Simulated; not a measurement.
All numbers below come from an electronic-structure code, DFT PBE, scalar-relativistic, plane waves, PAW. All cells share a 420 eV cutoff and Γ-centred k meshes spaced at most about 0.3 Å⁻¹ (about 0.25 or finer for metals, 2π included). No spin polarisation.

Temperature and zero-point effects are left out.

Two relaxed structures of LiBe:

A.

```
CELL_PARAMETERS angstrom
3.92292 -1.93610 0.00000
3.92292 1.93610 0.00000
-2.63766 0.00000 5.97765
ATOMIC_POSITIONS crystal
Li 0.00000 0.00000 0.00000
Li 0.73692 0.73692 0.64530
Li 0.00000 0.00000 0.50000
Li 0.26308 0.26308 0.35470
Be 0.75976 0.75976 0.10135
Be 0.49611 0.49611 0.18360
Be 0.50389 0.50389 0.81640
Be 0.24024 0.24024 0.89865
```

B.

```
CELL_PARAMETERS angstrom
2.44425 0.00000 0.00000
-1.22212 2.11678 0.00000
0.00000 0.00000 8.65428
ATOMIC_POSITIONS crystal
Li 0.33333 0.66667 0.85569
Li 0.66667 0.33333 0.14431
Be 0.33333 0.66667 0.39748
Be 0.66667 0.33333 0.60252
```

Problem. Which is lower in energy, and by how much?

Solution. A is lower, by 53 meV/atom. A has space group C2/m (No. 12), 11.4 Å³/atom and no gap on its mesh; B has Li and Be ordered on hcp sites, space group P-3m1 (No. 164), 11.2 Å³/atom and no gap. Counting all near atoms (those within 1.25 times the shortest distance at each site; a plus sign parts nearer from farther groups; a slash parts the counts of unlike sites), A has Li 12/8+4/13, Be 8/10 and B has Li 9+3, Be 12. Even the lower one lies +0.19 eV/atom against the reference forms of the elements (uncorrected), so neither is stable at this level. Both come from invented guesses. The lowest form computed isn't among them: it has space group Pmmn (No. 59), 12.1 Å³/atom, is reached from a Materials Project cell (its symmetry changed) and lies 48 meV/atom below the best shown.

Cells relaxed within their symmetry can be saddle points. Some types were kept out of the candidates beforehand, so the set may lack a known form.
